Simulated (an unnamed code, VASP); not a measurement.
# Two plane-wave programs on Li

INCAR

```
SYSTEM = Li
  ALGO = Normal
  EDIFF = 1E-8
  ENCUT = 520
  GGA = PE
  ISIF = 2
  ISMEAR = -1
  LASPH = .True.
  LCHARG = .False.
  LEFG = .True.
  LREAL = .False.
  LWAVE = .False.
  NBANDS = 10
  NELM = 100
  PREC = Accurate
  SIGMA = 0.08
```

The input KPOINTS:

```
k-points
0
Gamma
  15 15 8
  0 0 0
```

Contents of POSCAR:

```
Li
1.0
    3.1418061564      0.0000000000      0.0000000000
   -1.5709030782      2.7208839452      0.0000000000
    0.0000000000      0.0000000000      5.1434290222
Li
2
Direct
    0.3333333333      0.6666666667      0.2500000000
    0.6666666667      0.3333333333      0.7500000000
```

Input for the unnamed code:

```yaml
crystal:
  lattice:
    - [3.1418061564, 0.0, 0.0]
    - [-1.5709030782, 2.7208839452, 0.0]
    - [0.0, 0.0, 5.1434290222]
  atoms:
    - { symbol: Li, position: [0.3333333333, 0.6666666667, 0.25] }
    - { symbol: Li, position: [0.6666666667, 0.3333333333, 0.75] }
kpoints:
  mp_grid: { grid: [15, 15, 8] }
scf:
  occupations: { method: fermi_dirac, width: 0.08 }
hamiltonian:
  xc: pbe
  pseudopotentials: { kind: paw }
output:
  forces: true
  stress: true
  eigenvalues: true
  efg: { contact_densities: true }
```

Change from the starting cell: volume scaled by 1.03, PAW files.

Alike in both runs: task electric field gradients; functional PBE; k mesh 15 × 15 × 8; occupations fermi-dirac, width 0.08 eV; no spin polarisation.

|  | VASP | unnamed code |
| --- | --- | --- |
| version | VASP 6.6.1 | unnamed code |
| potentials or method | VASP PAW PBE potentials, release 64 (Li_sv) | PAW with the unnamed code's default frozen-core files, scalar-relativistic |
| plane-wave cutoff (eV) | 520 | 420 |
| valence electrons in the cell | 6 | 6 |

|  | VASP | unnamed code | unnamed code less VASP |
| --- | --- | --- | --- |
| Vzz of the field gradient on the site that differs most (V/Å²) | 0.0 | 0.0 | 0.00 |

With one functional, cell and mesh, what is left measures potentials, basis and numerics.

How long it took:

|  | unnamed code | VASP |
| --- | --- | --- |
| wall time | 2.2 s | not given |
| run on | 1 thread | 1 core |
| processor | Arm Neoverse V2 | Intel Xeon Platinum 8559C (Emerald Rapids) |
| launch command | `dft run input.yaml --threads 1 --pin off --max-ram 3072MiB --backend cpu --events-out ev --progress --plain --runs-dir out` | `mpirun -np 1 vasp_std > vasp.out` |

Each run was timed once on a shared host, so it is rough. A time includes anything else that the run computed. The unnamed code was a development build.
